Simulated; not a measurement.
HfZn2: reading a single point

```xyz
6
Lattice="0.0000 3.6561 3.6561 3.6561 0.0000 3.6561 3.6561 3.6561 0.0000" Properties=species:S:1:pos:R:3 pbc="T T T"
Hf    0.0000    0.0000    0.0000
Hf    1.8280    1.8280    1.8280
Zn    4.5701    4.5701    4.5701
Zn    4.5701    2.7420    2.7420
Zn    2.7420    2.7420    4.5701
Zn    2.7420    4.5701    2.7420
```

The numbers come from plane-wave PAW DFT: PBE, no spin polarisation, 420 eV, 8×8×8 Γ-centred k points, fermi-dirac occupations (width 0.1 eV). Nothing was relaxed.

Question: Give the Bader charges.

Answer: Bader charges in e: Hf +1.00, Zn -0.50. In the mean Hf gives up most and Zn takes most.

Question: Describe some of the short contacts.

Answer: Zn–Zn at 2.59 Å: least valence density 0.26 e/Å³ and ELF 0.28 there. Hf–Zn at 3.03 Å: least valence density 0.19 e/Å³ and ELF 0.27 there. Hf–Hf at 3.17 Å: least valence density 0.19 e/Å³ and ELF 0.30 there. These are pseudo-fields; inside the PAW spheres they differ from the all-electron ones.

Question: What does the stress say?

Answer: The pressure is 1.8 GPa (compression positive), so with the atoms held at these fractions the cell would first expand.

Question: Are the atoms at rest?

Answer: The forces vanish by the symmetry of the sites.

Question: Is there a gap?

Answer: It is a metal, with about 6.9 states/eV a cell as the mean within 0.25 eV of the Fermi level, mostly Hf d (77 %).

Origin: a database entry at a rescaled volume. Caveats: many states at the Fermi level without spin polarisation, so a magnetic state may lie lower.

The run behind this (6 atoms in its input) took 44 s on one thread (processor not recorded). The program was a development build.
